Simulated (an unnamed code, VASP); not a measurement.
# Cross-check of ZnO between VASP and the unnamed code

One calculation is typed for both programs; each brings its own data sets. How far apart do they land? The cell is taken from a series of runs on this material, whose earlier steps may have relaxed, scaled, displaced or heated it; both programs get it as it stands.

Method: plane waves, with VASP 6.6.1 beside it; HSE06, in the unnamed code.

### 1. Starting point

The cell holds 128 atoms: 64 Zn and 64 O. Cell: a = 15.296 Å, b = 15.296 Å, c = 12.267 Å, α = 125.4°, β = 125.4°, γ = 94.0°. It derives from ZnO (ZnO (P6_3mc)). Nearest the centre at fractional (0.407, 0.282, 0.375): Zn12 at 1.15 Å, O106 at 1.60 Å, O71 at 1.60 Å, Zn8 at 2.15 Å, Zn1 at 2.56 Å, Zn2 at 2.56 Å, O68 at 2.79 Å, O67 at 2.79 Å.

### 2. VASP: single point, HSE06

A single point takes one fixed geometry, so differences don't come from the geometry; what else differs is listed under the comparison.

Lines of VASP's logs that name or quote its potential files are left out.

The run reads the wave functions of an earlier VASP run, which isn't shown here.

Input file INCAR:

```
SYSTEM = ZnO
PREC = Accurate
ENCUT = 520
EDIFF = 1E-06
NELM = 100
ISMEAR = 0
SIGMA = 0.01
LREAL = Auto
ALGO = Normal
LHFCALC = .TRUE.
AEXX = 0.25
GGA = PE
HFSCREEN = 0.208
LASPH = .TRUE.
NBANDS = 668
PRECFOCK = Fast
LORBIT = 11
LWAVE = .FALSE.
LCHARG = .FALSE.
ISIF = 2
```

Input file POSCAR:

```
ZnO
1.0
   -9.6913828512      5.5953224979     10.4280880956
    9.6913828512     -5.5953224979     10.4280880956
    3.2304609504      5.5953224979    -10.4280880956
Zn O
64 64
Direct
    0.2084900000      0.0418300000      0.0000000000
    0.2084900000      0.2918300000      0.2500000000
    0.4584900000      0.0418300000      0.2500000000
[... 1 atom line left out ...]
    0.1668300000      0.0834900000      0.2500000000
    0.1668300000      0.3334900000      0.0000000000
    0.4168300000      0.0834900000      0.0000000000
    0.4168300000      0.3334900000      0.2500000000
[... 3 atom lines left out ...]
    0.4584900000      0.2918300000      0.5000000000
    0.1668300000      0.0834900000      0.7500000000
    0.1668300000      0.3334900000      0.5000000000
    0.4168300000      0.0834900000      0.5000000000
    0.4168300000      0.3334900000      0.7500000000
[... 5 atom lines left out ...]
    0.1668300000      0.8334900000      0.0000000000
[... 4 atom lines left out ...]
    0.4584900000      0.5418300000      0.7500000000
[... 3 atom lines left out ...]
    0.4168300000      0.5834900000      0.5000000000
[... 10 atom lines left out ...]
    0.7084900000      0.2918300000      0.7500000000
    0.9584900000      0.0418300000      0.7500000000
[... 2 atom lines left out ...]
    0.6668300000      0.3334900000      0.5000000000
[... 2 atom lines left out ...]
    0.7084900000      0.5418300000      0.0000000000
[... 5 atom lines left out ...]
    0.9168300000      0.5834900000      0.0000000000
[... 1 atom line left out ...]
    0.7084900000      0.5418300000      0.5000000000
[... 3 atom lines left out ...]
    0.6668300000      0.5834900000      0.7500000000
[... 3 atom lines left out ...]
    0.0532500000      0.1365800000      0.2500000000
[... 1 atom line left out ...]
    0.3032500000      0.1365800000      0.0000000000
    0.3032500000      0.3865800000      0.2500000000
    0.0115800000      0.1782500000      0.0000000000
[... 1 atom line left out ...]
    0.2615800000      0.1782500000      0.2500000000
[... 1 atom line left out ...]
    0.0532500000      0.1365800000      0.7500000000
[... 1 atom line left out ...]
    0.3032500000      0.1365800000      0.5000000000
[... 4 atom lines left out ...]
    0.2615800000      0.4282500000      0.5000000000
[... 1 atom line left out ...]
    0.0532500000      0.8865800000      0.0000000000
[... 5 atom lines left out ...]
    0.2615800000      0.9282500000      0.0000000000
[... 5 atom lines left out ...]
    0.0115800000      0.9282500000      0.7500000000
[... 2 atom lines left out ...]
    0.5532500000      0.1365800000      0.2500000000
[... 3 atom lines left out ...]
    0.5115800000      0.1782500000      0.0000000000
    0.5115800000      0.4282500000      0.2500000000
[... 1 atom line left out ...]
    0.7615800000      0.4282500000      0.0000000000
[... 1 atom line left out ...]
    0.5532500000      0.3865800000      0.5000000000
[... 1 atom line left out ...]
    0.8032500000      0.3865800000      0.7500000000
    0.5115800000      0.1782500000      0.5000000000
    0.5115800000      0.4282500000      0.7500000000
[... 1 atom line left out ...]
    0.7615800000      0.4282500000      0.5000000000
[... 2 atom lines left out ...]
    0.8032500000      0.6365800000      0.0000000000
[... 5 atom lines left out ...]
    0.5532500000      0.6365800000      0.7500000000
[... 5 atom lines left out ...]
    0.7615800000      0.6782500000      0.7500000000
    0.7615800000      0.9282500000      0.5000000000
```

Input file KPOINTS:

```
Automatic mesh
0
Gamma
1 1 1
0 0 0
```

PAW data sets: Zn and O (PBE family, release 64).

Launch:

```
> export OMP_NUM_THREADS=3
> mpirun -np 1 vasp_gam
```

Numbers of over 12 decimals in the logs are rounded to 6 here.

Output:

```text
[banner, memory and clock lines left out]
running    1 mpi-ranks, on    1 nodes
[...]
Offloading initialized ...    1 GPUs detected
[...]
LDA part: xc-table for (Slater+PW92), standard interpolation
 found WAVECAR, reading the header
 POSCAR, INCAR and KPOINTS ok, starting setup
[...]
reading WAVECAR
 the WAVECAR file was read successfully
 initial charge from wavefunction
 entering main loop
       N       E                     dE             d eps       ncg     rms          rms(c)
DAV:   1    -0.726327450485E+03   -0.72633E+03   -0.45767E+01  1660   0.446E+01    0.138E+01
DAV:   2    -0.726031804910E+03    0.29565E+00   -0.20898E+01  1648   0.155E+01    0.457E+00
DAV:   3    -0.726101676799E+03   -0.69872E-01   -0.17785E+00  1816   0.452E+00    0.254E+00
DAV:   4    -0.726112843787E+03   -0.11167E-01   -0.28846E-01  1480   0.924E-01    0.141E+00
[...]
DAV:  14    -0.726098289426E+03    0.24279E-05   -0.13240E-06   832   0.480E-03    0.849E-03
DAV:  15    -0.726098287969E+03    0.14567E-05   -0.91978E-07   776   0.422E-03    0.527E-03
DAV:  16    -0.726098287079E+03    0.88943E-06   -0.57878E-07   760   0.332E-03
   1 F= -.72609829E+03 E0= -.72609829E+03  d E =-.597814E-24
```

OUTCAR, selected parts (step 2):

```text
  FREE ENERGIE OF THE ION-ELECTRON SYSTEM (eV)
  ---------------------------------------------------
  free  energy   TOTEN  =      -726.0982870795 eV

  energy  without entropy=     -726.0982870795  energy(sigma->0) =     -726.09828708
```

The k-mesh is coarse for exact exchange; levels may shift by about 0.1 eV on a finer one.

### 3. The unnamed code: single point, HSE06

The unnamed code runs on its default PAW (the set named soft_2) files.

The same cell, functional and mesh now go to the unnamed code.

Input file input.yaml:

```yaml
crystal:
  checkpoint: "../q0_ideal.hrelax.run"
  host: checkpoint
basis:
  ecutwfc: 420
  xc_grid: 2
hamiltonian:
  xc: hse06
kpoints:
  mp_grid: { grid: [1, 1, 1] }
scf:
  occupations: { method: fixed }
  max_iter: 80
output:
  forces: true
  charged_corrections:
    epsilon: [5.3, 5.3, 5.35]
    static_epsilon: [10.12, 10.12, 10.98]
    defect_position: [0.407443, 0.282443, 0.375]
  eigenvalues: true
  eigenstates: { localisation: true }
checkpoint:
  read: "../q0_ideal.hrelax.run"
  write: "../q0_ideal.hyb.run"
  compress: false
  write_wavefunctions: true
  write_every: 100000
```

Launch:

```
> dft run input.yaml --threads 32 --pin off --max-ram 84787MiB --backend cuda --events-out ev --progress --plain --runs-dir out --max-vram 78GiB
```

Output:

```text
crystal.checkpoint: the structure is that of <dir>, a `relax` run, at its step 1: its result, under hse06 at a charge of 0 e; 128 atoms read, 0 with a starting moment; crystal.structure_sha256 for this input is
Engine: dft, aarch64-unknown-linux-gnu
Pseudopotentials: kind: paw
Pseudopotential: Zn, paw, valence charge 12, recommended cutoff 420 eV (normal), Zn.paw
Pseudopotential: O, paw, valence charge 6, recommended cutoff 420 eV (normal), O.paw
Functional definition: HSE06
  parameter a = 0.25
  parameter omega = 0.11/bohr
  exchange = pbe_x - a*pbe_x_sr(omega) + a*exact_x_sr(omega)
  correlation = pbe_c
davidson cushion auto → on  (no smearing: the cushion is to keep the highest requested band from converging to the state above it; pin scf.eigensolver.cushion to override)
device memory: the entry about to start is reckoned to put 7.8 GiB on a device that reports 167.7 GiB free (of which the cap on the GPU budget leaves the run 78.0 GiB)
GPU FFT provider: cuFFT
GPU libraries: cuBLAS 13.8.1, cuFFT 12.4.0, cuSOLVER 12.3.2
GPU matrix products: emulated (plane waves: as basis.precision tells), large ones in fixed point in workspaces of 1.00 GiB
Crystal: 128 atoms, lattice volume = 1507.941 Å³
Basis set: ecut = 420 eV, 29507 PW (Γ), exchange–correlation on 216×216×180 points (8 copies of the dense FFT grid, shifted against one another)
Bands: 704, of which v1, the nominal top of the filled ones, is band 576 counted from 1 (575 counted from 0)
Symmetry: 128 space group operations
Space group: P63mc (ITA 186), of the structure as read, at distance tolerance 1.1e-4 Å
k-points: 1
Non-local potential: Zn, projectors of the file, l = 0: 2, l = 1: 2, l = 2: 3, l = 3: 1
Non-local potential: O, projectors of the file, l = 0: 2, l = 1: 2, l = 2: 1
PAW form: soft (Blöchl's): semilocal exchange-correlation on the pseudo side does not see the compensation charge
PAW frozen core: Zn, regenerated for the run's functional, and the local potential with it (the file was generated under x = pbe(κ = 0.804, μ = 0.219515), c = pbe(β = 0.066725))
PAW frozen core: O, regenerated for the run's functional, and the local potential with it (the file was generated under x = pbe(κ = 0.804, μ = 0.219515), c = pbe(β = 0.066725))
PAW one-centre angular grid: Zn, 590 points (default); XC on 64 Gauss nodes
PAW one-centre angular grid: O, 110 points (default); XC on 96 Gauss nodes
Initial density: read from a saved state, or passed on in memory by an earlier SCF of this step, an earlier step, the calling program or the single point that the run made first
Stability of the state it starts from, as read at its close in the unpolarized treatment: not read, because the functional holds exact exchange (a hybrid, or Hartree-Fock), whose exchange loop this test does not read (fock_operator)
Initial wavefunctions: those read from a saved state, or passed on in memory by an earlier step or the calling program
GPU buffer pool allocated for 1049760 grid points (all kernels)
GPU transforms: local potential and band sums: pruned to the plane-wave sphere, on 108×108×81
Functional: x = pbe(κ = 0.804, μ = 0.219515) + 0.25 (exact − pbe) at short range (hse, ω = 0.207870 Å⁻¹), c = pbe(β = 0.066725); HSE06 as pw.x's `hse` composes it (authors' and Libxc's form: `xc: wpbeh`)
Exchange kernel: α = 0.2500, screened, ω = 0.2079 Å⁻¹, Wigner–Seitz truncation, v(0) = 974.4626 eV·Å³, q-mesh 1×1×1, nearest image of the exchange supercell L = 12.27 Å, pair-density grid 75×75×72, without the augmentation charges, whose exchange is taken in its separable form (the finest that the files' search goes to), smooth part of the exact exchange by density-matrix convolution of real orbitals (pair densities'
Frozen-core exchange: fock
iter 1 solved again at ethr=5.71e-12 eV; its pass at ethr=1.00e-1 eV (dr2=6.58e-8 eV) is discarded
SCF iter   1: F=—  HF=-248748.509478 eV  |Δ(HF+E_count)|=         —  Δρ=2.92e-6  dr2=7.66e-8 sched 5.71e-12)  Hψ=4397  reapply=1
preconditioner: auto → none  [insulator: Δε(μ)=2.554 eV  Ē_g=15.508 eV  n_scr=456 (ndim 8)  ℏωp=32.5 eV  f_vac=0.046]
SCF iter   2: F=-248748.509478 eV  HF=-248748.509478 eV  |Δ(HF+E_count)|=   2.08e-8  Δρ=1.06e-6  dr2=1.55e-8 sched 5.71e-12)  Hψ=2016
SCF 1 converged in 2 iterations: F = -248748.509478 eV  dr2 = 1.55e-8
  Residual-converged pass: ⟨swp⟩=2.0  Hψ=1124  notcnv=0  max |occ|·‖R‖ = 6.3e-6 eV (tolerance 6.7e-6 eV)  dr2=1.54e-8  dr2_onsite=8.33e-10  max |Δocc| = 0.0e0
  greatest PAW one-centre occupation: 0.989 electrons in one spin orbital (limit 2), on the Zn atom at site 119 (counted from 0), in its partial waves of l = 2
hybrid outer 1: dexx = +1.543e-8 eV, tail = 3.82e-8 eV
GPU FFT provider: cuFFT
GPU libraries: cuBLAS 13.8.1, cuFFT 12.4.0, cuSOLVER 12.3.2
GPU matrix products: emulated (plane waves: as basis.precision tells), large ones in fixed point in workspaces of 1.00 GiB
Initial density: handed on by an earlier stage of this run
Initial wavefunctions: those handed on with the density
GPU buffer pool allocated for 1049760 grid points (all kernels)
GPU transforms: local potential and band sums: pruned to the plane-wave sphere, on 108×108×81
Exchange kernel: α = 0.2500, screened, ω = 0.2079 Å⁻¹, Wigner–Seitz truncation, v(0) = 974.4626 eV·Å³, q-mesh 1×1×1, nearest image of the exchange supercell L = 12.27 Å, pair-density grid 75×75×72, without the augmentation charges, whose exchange is taken in its separable form (the finest that the files' search goes to), smooth part of the exact exchange by density-matrix convolution of real orbitals (pair densities'
Frozen-core exchange: fock
SCF iter   1: F=—  HF=-248748.509478 eV  |Δ(HF+E_count)|=         —  Δρ=1.65e-6  dr2=3.68e-8  Hψ=1610
SCF iter   2: F=—  HF=-248748.509478 eV  |Δ(HF+E_count)|=   9.37e-9  Δρ=8.55e-7  dr2=7.98e-9 sched 3.13e-12)  Hψ=1752
SCF iter   3: F=-248748.509478 eV  HF=-248748.509478 eV  |Δ(HF+E_count)|=   2.07e-9  Δρ=1.47e-7  dr2=1.51e-10 sched 1.00e-12)  Hψ=1553
SCF 2 converged in 3 iterations: F = -248748.509478 eV  dr2 = 1.51e-10
  Residual-converged pass: ⟨swp⟩=4.0  Hψ=1916  notcnv=0  max |occ|·‖R‖ = 2.3e-7 eV (tolerance 2.7e-7 eV)  dr2=1.61e-10  dr2_onsite=1.52e-11  max |Δocc| = 0.0e0
hybrid outer 2: dexx = +3.420e-10 eV, tail = 3.34e-10 eV, Δε = 2.21e-5 eV (about 7.93e-6 eV left of the loop's levels), ΔF = 7.21e-7 eV/Å (tail 4.05e-4)
hybrid SCF converged: 2 outer / 5 inner (+0 warm-up), last move |dexx| = 3.42e-10 eV, tail = 3.34e-10 eV
Stability not checked: this state was not tested for a lower state beside it, because the functional holds exact exchange (a hybrid, or Hartree-Fock), whose exchange loop this test does not read (fock_operator; see scf.lower_state_search)
Free energy (F): -248748.509478 eV
Frozen-core exchange: fock
Harris-Foulkes:  -248748.509478 eV  (|F-HF|=0.00e0)
Internal energy: -248748.509478 eV  (E = F + TS)
E sigma→0 (E₀):  -248748.509478 eV
Fermi energy:    6.090450 eV
--- Per-component energies (eV) ---
  E_band       = -121.975547
  E_kinetic    = 19641.947217
  E_local      = -128289.889655  (includes V_loc(G=0)·N_el)
  E_nonlocal   = 42937.491041
  E_hartree    = 53095.331294
  E_xc         = -10692.984618
  E_vxc        = -7387.608589  (∫ρ·V_xc dr)
  E_exx        = -3929.913641  (= α·E_x^exact, valence–valence)
  E_paw        = -126422.904776  (= ΣΔE_a)
  E_vpaw       = -25354.883998  (= ΣTr[D̂ρ^β])
  E_aug_tail   = 0.133439  (compensation charges beyond the density's cutoff)
  E_ewald      = -95127.016246
  E_core_change = 39.296440  (= ΣΔE_core)
  E_smearing   = -0.000000  (= −TS)
  E_closure    = 0.000026  (closes the sum)
  Σ components = -248748.509478   (vs F -248748.509478, Δ=0.00e0)
--- Forces (eV/Å), atoms counted from 1 ---
  atom   1  Zn    -0.00040008     0.00023099    -0.01091296
  atom   2  Zn    -0.00040008     0.00023099    -0.01091296
  atom   3  Zn    -0.00040008     0.00023099    -0.01091296
  atom   4  Zn    -0.00040008     0.00023099    -0.01091296
  atom   5  Zn     0.00040008    -0.00023099    -0.01091296
  atom   6  Zn     0.00040008    -0.00023099    -0.01091296
  [... 122 more lines of this table ...]
  max |Σ_I F_I| component: 6.99e-6 eV/Å
--- Band table (eV) ---
  k-point 0: bands = ["-13.4385", "-13.1166", "-13.1166", "-13.0681", "-13.0681", "-13.0339", "-13.0339", "-13.0339", "-13.0339", "-13.0339", "-13.0339", "-13.0339", "-13.0339", "-12.8335", "-12.8335"
```

The job ended after 14 s (1 × NVIDIA GB200 (shared by up to 2 runs) with 32 threads of Arm Neoverse V2, shared host; peak memory 3.2 GiB).

The column dr2 measures how far the density is from self-consistency, as an energy; F and HF (Harris–Foulkes) agree once it is small.

### 4. Side by side

Known differences besides the potentials themselves: exact exchange at q = 0 is treated differently, which shows on coarse meshes; VASP keeps PBE cores, the unnamed code makes them for the functional; fixed occupations in the unnamed code, narrow Gaussian smearing in VASP; the cutoff is 420 eV in the unnamed code and 520 eV in VASP (PREC = Accurate, projectors in real space); VASP takes a coarser grid for exact exchange (PRECFOCK = Fast). Total energies have different zeros and are not compared.

The two programs side by side:

```csv
quantity,unnamed code,VASP,difference
gap on the k mesh (eV),2.554,2.511,+0.043
```

The largest component of a force difference here is 2 meV/Å. A gap on the mesh is an upper bound, since the band edges may lie between its points.

### 5. Summary of results

| Quantity | Value |
| --- | --- |
| difference in gap on the k mesh (single point, HSE06) | 0.043 eV |

In words: The difference in gap on the k mesh is 0.043 eV (single point, HSE06), within the 0.08 eV picked in this series as the mark of a large difference. How closely two codes agree says nothing of how well the functional describes the real material.

[Lines on the potential files, build, host, timing and source positions are cut from VASP's logs without a mark.]

[Logs are printed without paths, hosts, clocks, repeated set-up lines and the standing remarks that a program may print on its own settings, such as how far it seeks lower states.]

[Hosts, paths, dates, database ids (printed as entryN), source tags and the programs' standing remarks are cut or masked in the printed files.]

[VASP runs that did not converge can be left out without a line of their own.]
